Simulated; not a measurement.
# SbAs under changes of volume

One of the cells (26.599 Å³/atom); the others are scaled copies at fixed shape and fractional positions:

```
CELL_PARAMETERS angstrom
2.03271 1.17359 3.71659
-2.03271 1.17359 3.71659
0.00000 -2.34718 3.71659
ATOMIC_POSITIONS crystal
Sb 0.77090 0.77090 0.77090
As 0.22910 0.22910 0.22910
```

The cell is a database's computed one.

- Program: an electronic-structure code
- Functional: PBE
- Potentials or basis: PseudoDojo standard (PBE files)
- Cutoff: 1143 eV
- Density cutoff: 4572 eV
- k mesh: 8 × 8 × 8
- Occupations: fermi-dirac, width 0.05 eV
- Spin: no spin polarisation

```csv
volume (Å³/atom),energy over the lowest point (meV/atom),pressure (GPa),largest force (eV/Å)
25.003,34.51,5.6,0.584
25.535,18.56,4.0,0.435
26.067,7.83,2.5,0.297
26.599,1.79,1.1,0.170
27.131,0.00,-0.1,0.053
27.663,2.02,-1.1,0.057
28.194,?,?,?
```

Question: What does the run at 28.194 Å³/atom give?

Answer: Energy over the lowest point 7.48 meV/atom; pressure -2.1 GPa; largest force 0.159 eV/Å.

Worked out: A Birch-Murnaghan fit of order 3 (a polynomial in V^(-2/3)) to the other rows has its minimum at 27.11 Å³/atom with B0 = V·E''(V) = 59 GPa and B' = 4.2 at fixed shape and positions, which overstates the stiffness. It gives 7.48 meV/atom at 28.194 Å³/atom, against the run's 7.48, and -dE/dV = -2.1 GPa, against -2.1.

Energies are extrapolated to zero smearing.

Time and hardware: 7 timed runs behind this (PBE single point; inputs of 2 atoms) needed 7.3 to 9.7 s of wall time each (median 7.7 s), on 2 threads of Intel Xeon at 2.6 GHz (Ice Lake). Launch command: `dft run input.yaml --threads 2 --pin off --max-ram 5120MiB --backend cpu --events-out ev --progress --plain --runs-dir out`. The hosts were shared with other jobs. The program was a development build.
